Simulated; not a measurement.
**LuTe: checking an input**

We look at LuTe: a measured crystal structure (space group Fm-3m), with 2 atoms per cell. Source: COD entry 1538178; the sample's temperature and pressure aren't taken into account, and it need not be the stable phase.

Level of theory: DFT, PBEsol, PAW, plane waves, scalar-relativistic in a development build ahead of 0.2.0.

```yaml
crystal:
  lattice:
    - [0.0, 2.9805, 2.9805]
    - [2.9805, 0.0, 2.9805]
    - [2.9805, 2.9805, 0.0]
  atoms:
    - { symbol: Te, position: [0.5, 0.5, 0.5] }
    - { symbol: Lu, position: [0.0, 0.0, 0.0] }
hamiltonian:
  xc: pbesol
  pseudopotentials: { kind: paw }
basis:
  ecutwfc: 420
kpoints:
  mp_grid: { grid: [6, 6, 6] }
scf:
  occupations: { method: fermi_dirac, width: 0.05 }
  lower_state_search: "off"
  n_extra_bands: 0
  max_iter: 60
output:
  forces: true
  stress: true
```

Command:
```sh
dft run input.yaml --threads 2 --pin off --max-ram 5120MiB --backend cpu --events-out ev --progress --plain --runs-dir out
```

Machine: 2 threads of Arm Neoverse V2 (shared host).

Question: Does the program run this input?

Answer: No, it refuses it: inconsistent input (scf.n_extra_bands, scf.occupations.method): n_bands = 21 leaves no empty band above the 21 bands per channel that the deck's 41 electrons occupy, and the occupations search for the Fermi level (a smearing at a finite width, or tetrahedra): a level found among occupied bands alone can fill a metal as an insulator [...]

Question: What has to change?

Answer: The setting at fault is “0 bands beyond the filled ones”: with Fermi–Dirac smearing of 0.05 eV and the automatic number of bands the same cell converges in 8 iterations, with no gap on the k-mesh. Changes that cure it: 12 bands beyond the filled ones (8 iterations).
